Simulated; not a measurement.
**A film clamped to a substrate in ZrO2**

Computed with DFT r2SCAN, scalar-relativistic, plane waves, PAW. The runs took a 500 eV cutoff, a Γ-centred 8×8×8 mesh and Gaussian smearing (0.05 eV). No spin polarisation. Energies are free energies at this smearing, counted from the undisturbed cell; pressure is positive in compression.

The undisturbed cell (relaxed at this level; this fluorite-type form isn't the usual structure):

```xyz
3
Lattice="0.0000 2.5447 2.5447 2.5447 0.0000 2.5447 2.5447 2.5447 0.0000" Properties=species:S:1:pos:R:3 pbc="T T T"
Zr    0.0000    0.0000    0.0000
O     1.2724    1.2724    1.2724
O     3.8171    3.8171    3.8171
```

The cell (3 atoms, V0 = 32.96 Å³) is strained by p along both x and y and by q along z, fractional coordinates fixed. τp = (1/V0) ∂E/∂p = (σxx + σyy)(1 + p)(1 + q) and τq = (1/V0) ∂E/∂q = σzz(1 + p)², with tension positive.

```csv
p,q,ΔE (meV/atom),τp (GPa),τq (GPa)
0.000,0.000,0.00,0.03,0.02
-0.015,0.000,10.62,-21.05,-3.33
0.015,0.000,10.00,19.07,2.89
0.000,-0.015,4.43,-3.23,-8.73
0.000,0.015,4.28,2.98,8.21
```

Question: Get the second derivatives of the energy density.

Answer: Central differences give A = ∂τp/∂p = 1337 GPa (C11 + C22 + 2 C12), C = ∂τq/∂q = 565 GPa (C33) and the cross term B = ∂τq/∂p = 207 GPa (C13 + C23); ∂τp/∂q = 207 GPa must equal B, and any difference shows higher-order terms. The ions are clamped. In a cubic crystal C11 = C = 565, C12 = B/2 = 104 GPa and A should be 2(C11 + C12) = 1337 GPa; the bulk modulus is (C11 + 2 C12)/3 = 257 GPa.

Question: A film of this crystal grows with z along the normal on a substrate that imposes p. How does its thickness respond, and what does the misfit cost?

Answer: Count p and q from the stress-free cell. A free surface needs τq = 0, so q = −(B/C) p = -0.37 p. The energy density left is (A − B²/C) p²/2 = M p², with the biaxial modulus M = 631 GPa; a misfit of 1 % costs 4.32 meV/atom, against 4.58 meV/atom if the thickness were held.

At p = 0.030 the energies along q are 44.6 (q = -0.030), 37.3 (q = -0.015), 38.6 (q = 0.000), 48.0 (q = 0.015), 65.1 (q = 0.030) meV/atom.

Question: Does the linear rule hold at this misfit?

Answer: A parabola through the lowest point and its neighbours has its minimum at q = -0.010, 36.7 meV/atom. With the stress left in the starting cell, τp0 and τq0, linear elasticity gives q = −(τq0 + Bp)/C = -0.011 and E = V0(τp0 p + τq0 q + Ap²/2 + Bpq + Cq²/2)/N = 39.0 meV/atom. The two agree within a tenth in energy.

The cubic lattice resists stretching along its axes far more than it couples one axis to another: C11 is 565 GPa, C12 only 104 GPa. The film therefore thins or thickens modestly, and freeing its thickness recovers little of the misfit energy. Central Zr–O forces along the cube diagonals would by themselves make the two constants equal. The large gap between them probably reflects repulsion between oxygen neighbours, which line up along the cube axes, together with the directional part of the Zr–O bonding.

In every strained pair, compression costs more than equal extension, as expected when short-range repulsion steepens faster than attraction. This softening in tension explains why linear elasticity overestimates the energy at the larger misfit, while the predicted thickness change stays nearly right. For a compressive misfit the error would probably have the opposite sign.

The three-atom cell cannot host the alternating oxygen displacements that turn cubic zirconia tetragonal, so the results don't show whether a strained film would remain cubic.

Run times: 25 of the runs behind this (r2SCAN single point; inputs of 3 atoms) took 3.1 to 6 s of wall time each (median 5.1 s), on 2 threads of Intel Xeon at 2.5 GHz (Skylake/Cascade Lake). Launch command: `dft run input.yaml --threads 2 --pin off --max-ram 5120MiB --backend cpu --events-out ev --progress --plain --runs-dir out`. The machines were shared with other jobs. The program was a development build.
